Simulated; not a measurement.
**Trial inputs on Mg₂Sn**

All trials start from this input:

```yaml
crystal:
  lattice:
    - [0.0, 3.3801536934, 3.3801536934]
    - [3.3801536934, 0.0, 3.3801536934]
    - [3.3801536934, 3.3801536934, 0.0]
  atoms:
    - { symbol: Mg, position: [0.25, 0.25, 0.25] }
    - { symbol: Mg, position: [0.75, 0.75, 0.75] }
    - { symbol: Sn, position: [0.0, 0.0, 0.0] }
basis:
  ecutwfc: 420
kpoints:
  mp_grid: { grid: [4, 4, 4] }
hamiltonian:
  xc: pbe
scf:
  occupations: { method: gaussian, width: 0.1 }
output:
  forces: true
  stress: true
  eigenvalues: true
```

Command:

```bash
dft run input.yaml --threads 1 --pin off --max-ram 1331MiB --backend cpu --events-out ev --progress --plain --runs-dir out
```

The run converges in 6 SCF iterations on 8 irreducible k-points: pressure 1.13 GPa, no gap.

These settings were drawn at random to show what each does; none of the numbers is a converged property of the crystal. Each trial's input is given as a difference from the reference's; energies are extrapolated to zero smearing where there is one, and pressure is positive in compression. Charged cells sit in a uniform background, and their pressures hang on that convention.

Trial 1:

```diff
 crystal:
   atoms:
-    - { symbol: Sn, position: [0.0, 0.0, 0.0] }
+    - { symbol: Sn2+, position: [0.0, 0.0, 0.0] }
 scf:
+  mixing:
+    algorithm: broyden
+    beta: 0.92
+    ndim: 12
+    preconditioner: kerker_dos
+  initial_density: { chi_scale: 0, normalization: atom }
+  max_iter: 71
```

How does this run end?

The program refuses the input:

```text
Error: YAML parse error: error: line 9 column 17: `Sn2+` is not an element symbol (H … Og, case-exact)
```

Next try, with these keys changed back:

```diff
 crystal:
   atoms:
-    - { symbol: Sn2+, position: [0.0, 0.0, 0.0] }
+    - { symbol: Sn, position: [0.0, 0.0, 0.0] }
```

The run converges in 7 SCF iterations on 8 irreducible k-points: the reference's energy to 0.01 meV per atom, pressure 1.13 GPa, no gap.

Trial 2:

```diff
 hamiltonian:
-  xc: pbe
+  xc: lda
```

What does the program give?

The run converges in 6 SCF iterations on 8 irreducible k-points: pressure -1.80 GPa, no gap.

Trial 3:

```diff
 basis:
-  ecutwfc: 420
+  ecutwfc: 500
 kpoints:
-  mp_grid: { grid: [4, 4, 4] }
+  mp_grid: { grid: [2, 2, 2] }
 hamiltonian:
-  xc: pbe
+  xc: r2scan
+  dispersion: d3bjatm
 scf:
+  n_extra_bands: 3
+  max_iter: 20
```

What does the program give?

The run converges in 9 SCF iterations on 3 irreducible k-points: pressure 0.97 GPa.

Trial 4 (volume scaled):

```diff
 crystal:
   lattice:
-    - [0.0, 3.3801536934, 3.3801536934]
-    - [3.3801536934, 0.0, 3.3801536934]
-    - [3.3801536934, 3.3801536934, 0.0]
+    - [0.0, 3.3460083923, 3.3460083923]
+    - [3.3460083923, 0.0, 3.3460083923]
+    - [3.3460083923, 3.3460083923, 0.0]
 basis:
-  ecutwfc: 420
+  ecutwfc: "23 Ha"
 scf:
+  mixing: { preconditioner: ldos, q_tf: 0.66 }
+  initial_density: { chi_scale: 0, normalization: atom }
+  max_iter: 83
```

What happens?

The program refuses the input:

```text
Error: inconsistent input (scf.mixing.q_tf, scf.mixing.preconditioner): is only consumed by preconditioner: auto | kerker | kerker_dos | resta | local_kerker
```

Next try, with these keys changed back:

```diff
 scf:
-  mixing: { preconditioner: ldos, q_tf: 0.66 }
-  initial_density: { chi_scale: 0, normalization: atom }
```

The run converges in 6 SCF iterations on 8 irreducible k-points: energy 8.70 meV per atom above the reference, pressure 2.60 GPa, no gap.

Trial 5:

```diff
 hamiltonian:
-  xc: pbe
+  xc: lda
 scf:
-  occupations: { method: gaussian, width: 0.1 }
+  occupations: { method: tetrahedron_uncorrected }
+magnetization:
+  spin_polarized: true
+  initial_magnetization: 3.0
+  spin_locking: { lock_magnetization: hard }
```

How does this run end?

The run converges in 8 SCF iterations on 8 irreducible k-points: pressure 5.48 GPa, no gap, cell moment 3.00 μB. It warns that the printed bands weren't solved further after the SCF; that the SCF threshold is loose for the stress.

Trial 6:

```diff
+total_charge: 0.25
 basis:
-  ecutwfc: 420
+  ecutwfc: "17 Ha"
 hamiltonian:
+  dispersion: d3bj
 scf:
-  occupations: { method: gaussian, width: 0.1 }
+  occupations: { method: cold, width: 0.016 }
```

What happens?

The run converges in 9 SCF iterations on 8 irreducible k-points: pressure 0.14 GPa (with the neutralising background of the charged cell), no gap.

Trial 7:

```diff
-basis:
-  ecutwfc: 420
+basis: {}
 scf:
-  occupations: { method: gaussian, width: 0.1 }
+  occupations: { method: tetrahedron_uncorrected }
+  n_extra_bands: 8
+  max_iter: 300
```

What happens?

The run converges in 8 SCF iterations on 8 irreducible k-points: energy 5.41 meV per atom above the reference, pressure 0.85 GPa, no gap. It warns that the printed bands weren't solved further after the SCF.

Trial 8 (volume scaled):

```diff
 crystal:
   lattice:
-    - [0.0, 3.3801536934, 3.3801536934]
-    - [3.3801536934, 0.0, 3.3801536934]
-    - [3.3801536934, 3.3801536934, 0.0]
+    - [0.0, 3.6411601874, 3.6411601874]
+    - [3.6411601874, 0.0, 3.6411601874]
+    - [3.6411601874, 3.6411601874, 0.0]
-basis:
-  ecutwfc: 420
+basis: {}
 hamiltonian:
-  xc: pbe
+  xc: blyp
+  pseudopotentials: { kind: nc }
 scf:
+  mixing: { algorithm: anderson, beta: 0.35, ndim: 20 }
+  max_iter: 73
```

How does this run end?

The run converges in 10 SCF iterations on 8 irreducible k-points: at 1143 eV, the cutoff that these potentials take when none is typed, pressure -4.28 GPa, no gap.

Trial 9 (one atom moved):

```diff
 crystal:
   atoms:
-    - { symbol: Mg, position: [0.75, 0.75, 0.75] }
+    - { symbol: Mg, position: [0.7795844536, 0.7795844536, 0.7204155464] }
-basis:
-  ecutwfc: 420
+basis: {}
 kpoints:
-  mp_grid: { grid: [4, 4, 4] }
+  mp_grid: { grid: [3, 1, 1] }
 hamiltonian:
+  dispersion: d3bj
 scf:
+  n_extra_bands: 3
```

How does this run end?

The run converges in 8 SCF iterations on 2 irreducible k-points: pressure 4.91 GPa, largest force 0.744 eV/Å, gap on the sampled k-points 0.48 eV (the reference is a metal, so it comes from the sampling or the changed settings). It warns that the mesh lowers the symmetry.

Trial 10:

```diff
 crystal:
   atoms:
-    - { symbol: Mg, position: [0.75, 0.75, 0.75] }
+    - { symbol: Mg, position: [0.75, 0.75, 0.75], spin: 1.0 }
 basis:
-  ecutwfc: 420
+  ecutwfc: "22 Ry"
 scf:
+  lower_state_search: "off"
 output:
+  populations: true
+magnetization:
+  spin_polarized: true
+  magnetic_field: 100
```

What does the program give?

The run converges in 18 SCF iterations on 8 irreducible k-points: pressure 1.15 GPa, no gap, cell moment 0.00 μB (in the typed magnetic field). It warns that the cutoff lies under the recommended one, 420 eV for these potentials; that the starting moments were lost.

Trial 11:

```diff
 kpoints:
-  mp_grid: { grid: [4, 4, 4] }
+  mp_grid: { grid: [1, 1, 1], shift: [0.84, 0.36, 0.73] }
 scf:
+  convergence: { dr2_threshold: "1e-4 eV" }
```

What does the program give?

The run converges in 6 SCF iterations on 1 irreducible k-point: energy 790 meV per atom below the reference, pressure -1.93 GPa, largest force 0.272 eV/Å, gap on the sampled k-points 3.31 eV (the reference is a metal, so it comes from the sampling or the changed settings). It warns that the SCF threshold is loose for the forces; that the SCF threshold is loose for the stress.

Trial 12:

```diff
 basis:
-  ecutwfc: 420
+  ecutwfc: "9 Ha"
 kpoints:
-  mp_grid: { grid: [4, 4, 4] }
+  mp_grid: { grid: [2, 3, 3] }
+  band_path: { path: [[0, 0, 0], [0.5, 0, 0], [0.5, 0.5, 0.5]], npoints: 4 }
 hamiltonian:
-  xc: pbe
+  xc: pw92
 scf:
-  occupations: { method: gaussian, width: 0.1 }
+  occupations: { method: gaussian, width: 0.023 }
+  n_extra_bands: 8
```

What happens?

The run converges in 9 SCF iterations on 8 irreducible k-points: pressure -1.59 GPa (unreliable at so low a cutoff), largest force 0.081 eV/Å (unreliable too). It warns that the cutoff lies under the recommended one, 420 eV for these potentials; that the mesh lowers the symmetry.

Wall times with 3 atoms in the input, where recorded: PBE+D3(BJ) single point (2 runs), 1.9 to 3.5 s each; LDA single point (3 runs), 2.5 to 4.7 s each; PBE single point (6 runs), 1.5 to 8.9 s each; r2SCAN+D3(BJ)+ATM single point, 7 s; BLYP single point, 10 s. They ran on one thread (processor not recorded). Each time covers all that its run computed. The program was a development build.
